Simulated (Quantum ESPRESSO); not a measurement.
**CuO (Tenorite) under changes of volume**

One of the cells (10.135 Å³/atom); the others are scaled copies at fixed shape and fractional positions:

```
CELL_PARAMETERS angstrom
2.34185 -1.71130 0.00000
2.34185 1.71130 0.00000
-0.85003 0.00000 5.05787
ATOMIC_POSITIONS crystal
Cu 0.50000 0.00000 0.50000
Cu 0.00000 0.50000 0.00000
O 0.41840 0.58160 0.75000
O 0.58160 0.41840 0.25000
```

```yaml
Program: Quantum ESPRESSO 7.5
Functional: LDA
Potentials_or_basis: GBRV 1.5 LDA
Cutoff: 762 eV
Density_cutoff: 6095 eV
k_mesh: 10 × 10 × 5
Occupations: fermi-dirac, width 0.05 eV
Spin: no spin polarisation
```

| volume (Å³/atom) | energy over the lowest point (meV/atom) | pressure (GPa) |
| --- | --- | --- |
| 9.527 | 1.91 | 3.4 |
| 9.730 | 0.00 | -1.2 |
| 9.932 | 3.47 | -5.2 |
| 10.135 | 11.72 | -8.8 |
| 10.338 | 24.23 | -12.0 |
| 10.540 | 40.51 | -14.7 |
| 10.743 | ? | ? |

Task: What does the run at 10.743 Å³/atom give?

Result: Energy over the lowest point 60.13 meV/atom; pressure -17.2 GPa.

Worked out: A Birch-Murnaghan fit of order 3 (a polynomial in V^(-2/3)) to the other rows has its minimum at 9.70 Å³/atom with B0 = V·E''(V) = 206 GPa and B' = 4.5 at fixed shape and positions, which overstates the stiffness. It gives 60.25 meV/atom at 10.743 Å³/atom, against the run's 60.13, and -dE/dV = -16.8 GPa, against -17.2.

Energies are extrapolated to zero smearing.

Caveats: the run has no spin polarisation.

Run times: 7 timed runs behind this (LDA single point; inputs of 4 atoms) needed 1.9 to 3 min of wall time each (median 2.5 min), on 2 MPI ranks of AMD EPYC 7571. Launch command: `OMP_NUM_THREADS=1 mpirun -n 2 pw.x -nk 2 -in pw.in > pw.out`. The hosts were shared with other jobs, which can slow a run.
